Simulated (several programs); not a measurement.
LaO₂H (P2_1/m) from semi-empirical methods to plane-wave DFT

An 8-atom cell of LaO₂H (P2_1/m) from a materials database, relaxed with r2SCAN in the unnamed code, was computed with several methods. It is monoclinic, P2_1/m (No. 11); a = 4.448 Å, b = 3.943 Å, c = 6.425 Å, β = 107.3° in the conventional setting, 13.44 Å³ an atom. Around La lie 7 O at 2.40–2.63 Å; around H lie 1 O at 0.96 Å; around O lie 4 La at 2.40–2.43 Å; around O lie 1 H at 0.96 Å and 3 La at 2.55–2.63 Å. Spin-unpolarised throughout; all numbers are computed.

```
CELL_PARAMETERS angstrom
4.44754 0.00000 0.00656
0.00000 3.94250 0.00000
-1.92158 0.00000 6.13058
ATOMIC_POSITIONS crystal
La 0.33016 0.75000 0.69285
La 0.66984 0.25000 0.30715
H 0.02175 0.25000 0.93068
H 0.97825 0.75000 0.06932
O 0.24033 0.25000 0.46230
O 0.75967 0.75000 0.53770
O 0.24192 0.25000 0.94008
O 0.75808 0.75000 0.05992
```

Gaps and times are for a single point on this cell; volume and bulk modulus come from each method's own relaxation or energy curve at fixed shape, which is too stiff where a cell has free coordinates or axes. Times are rough, from shared hosts (Arm Neoverse N1; Arm Neoverse V1), and each method has its own mesh and cell size. A double dagger marks a value from a curve with shape and coordinates held. A star marks a curve whose lowest point is an end point. PM6 (MOPAC), PM7 (MOPAC) treat a cluster of cells at its zone centre, which samples few k points: where these miss a band edge, the gap comes out too large for that reason alone. Gaps from k meshes are read at a limited set of points (mesh, symmetry points, PBE's band edges), so each method's own least gap may be somewhat smaller. xTB and the PM methods were fitted mostly to molecules, and can miss a solid's gap by electronvolts. Times of the plane-wave rungs are withheld (a dash), since they come from other jobs, hosts and meshes; the meshes of hybrids and Hartree-Fock don't converge their gaps to the digits shown. d marks a direct gap, i an indirect one (no mark: not told apart), a dash a value that wasn't computed or didn't pass its checks.

```json
{"method": "light PBE (260 eV, its own mesh)", "kind": "light plane-wave", "gap (eV)": "3.82 i", "own volume (Å³/atom)": "–", "bulk modulus (GPa)": "–", "atoms computed": "8", "processor time": "2 s"}
{"method": "PM7 (MOPAC)", "kind": "semi-empirical", "gap (eV)": "11.70", "own volume (Å³/atom)": "12.09*‡", "bulk modulus (GPa)": "–", "atoms computed": "cluster", "processor time": "–"}
{"method": "PBE", "kind": "semilocal", "gap (eV)": "3.94 i", "own volume (Å³/atom)": "13.65", "bulk modulus (GPa)": "116‡", "atoms computed": "8", "processor time": "–"}
{"method": "PM6 (MOPAC)", "kind": "semi-empirical", "gap (eV)": "4.37", "own volume (Å³/atom)": "–", "bulk modulus (GPa)": "–", "atoms computed": "cluster", "processor time": "–"}
{"method": "r2SCAN", "kind": "semilocal", "gap (eV)": "4.40 i", "own volume (Å³/atom)": "13.44", "bulk modulus (GPa)": "126‡", "atoms computed": "8", "processor time": "–"}
{"method": "PBE+SOC", "kind": "semilocal", "gap (eV)": "3.94 i", "own volume (Å³/atom)": "–", "bulk modulus (GPa)": "–", "atoms computed": "8", "processor time": "–"}
{"method": "PBE0", "kind": "hybrid", "gap (eV)": "6.16 i", "own volume (Å³/atom)": "–", "bulk modulus (GPa)": "–", "atoms computed": "8", "processor time": "–"}
{"method": "HSE06", "kind": "hybrid", "gap (eV)": "5.43 i", "own volume (Å³/atom)": "–", "bulk modulus (GPa)": "–", "atoms computed": "8", "processor time": "–"}
```

Against HSE06 (5.43 eV) the nearest gap at the points sampled is that of PBE0 (+0.73 eV) and the farthest that of PM7 (MOPAC) (+6.27 eV). HSE06 is only a yardstick of convenience: for gaps this wide it usually falls short of measured ones, so a larger value can be the better one.

Volumes against r2SCAN's: PBE +1.5 %.

Runs without a result: GFN1-xTB (tblite) (single point), GFN2-xTB (tblite) (single point), GLLB-SC (GPAW) (single point).

Only the rows marked +SOC include spin-orbit coupling.
